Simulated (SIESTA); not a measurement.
## NiH2O2 under changes of volume

One of the cells (7.800 Å³/atom); the others are scaled copies at fixed shape and fractional positions:

```
Ni O H
1.0
     3.12680    0.00000    0.00000
    -1.56340    2.70789    0.00000
     0.00000    0.00000    4.60600
Ni O H
1 2 2
Direct
  0.00000 0.00000 0.00000
  0.66667 0.33333 0.78470
  0.33333 0.66667 0.21530
  0.66667 0.33333 0.54630
  0.33333 0.66667 0.45370
```

| Item | Value |
| --- | --- |
| Program | SIESTA 5.4.2 |
| Functional | LDA |
| Potentials or basis | PseudoDojo 0.4 standard (LDA files) |
| Basis | DZP (energy shift 0.003 Ry; two zetas on semicore shells) |
| Grid cutoff | 800 Ry |
| Energy shift | 0.003 Ry |
| k mesh | 8 × 8 × 4 |
| Occupations | fermi-dirac, width 0.05 eV |
| Spin | collinear spin, ferromagnetic start |
| Starting moments | [1.0, 0.0, 0.0, 0.0, 0.0] μB |

| volume (Å³/atom) | energy over the lowest point (meV/atom) | pressure (GPa) | gap on the mesh (eV) | largest force (eV/Å) |
| --- | --- | --- | --- | --- |
| 7.332 | 0.00 | -9.0 | 0.48 | 2.844 |
| 7.488 | 10.24 | -12.0 | 0.50 | 2.832 |
| 7.644 | 23.22 | -14.7 | 0.51 | 2.819 |
| 7.800 | ? | ? | ? | ? |
| 7.956 | 56.28 | -19.1 | 0.52 | 3.008 |
| 8.112 | 75.83 | -21.0 | 0.53 | 3.135 |
| 8.268 | 97.09 | -22.6 | 0.53 | 3.254 |

Problem. What does the run at 7.800 Å³/atom give?

Solution. Energy over the lowest point 38.67 meV/atom; pressure -17.0 GPa; gap on the mesh 0.51 eV; largest force 2.873 eV/Å.

Worked out: A Birch-Murnaghan fit of order 3 (a polynomial in V^(-2/3)) to the other rows has no minimum within the range. It gives 38.66 meV/atom at 7.800 Å³/atom, against the run's 38.67, and -dE/dV = -17.0 GPa, against -17.0. A parabola through the other rows of the gap, of slope 0.384 eV per unit of ln V there, gives 0.52 eV, against the run's 0.51.

Energies are extrapolated to zero smearing.

Caveats: short orbitals over semicore shells can move pressures by several GPa; the basis of atomic orbitals isn't converged, which shifts pressures, moduli and gaps; a cell with one magnetic atom can't hold antiferromagnetic order, which such compounds often take; forces of over 1 eV/Å show positions far from the minimum, so gaps and moduli don't describe the material at rest.

A mesh can miss the band edges.

Timing: 7 timed runs behind this (LDA single point; inputs of 5 atoms) took 72 to 81 s of wall time each (median 77 s), on one thread of Arm Neoverse V2. Launch command of the longest: `siesta < NiH2O2.fdf > NiH2O2.out 2>&1`. The hosts were shared with other jobs, which can slow a run.
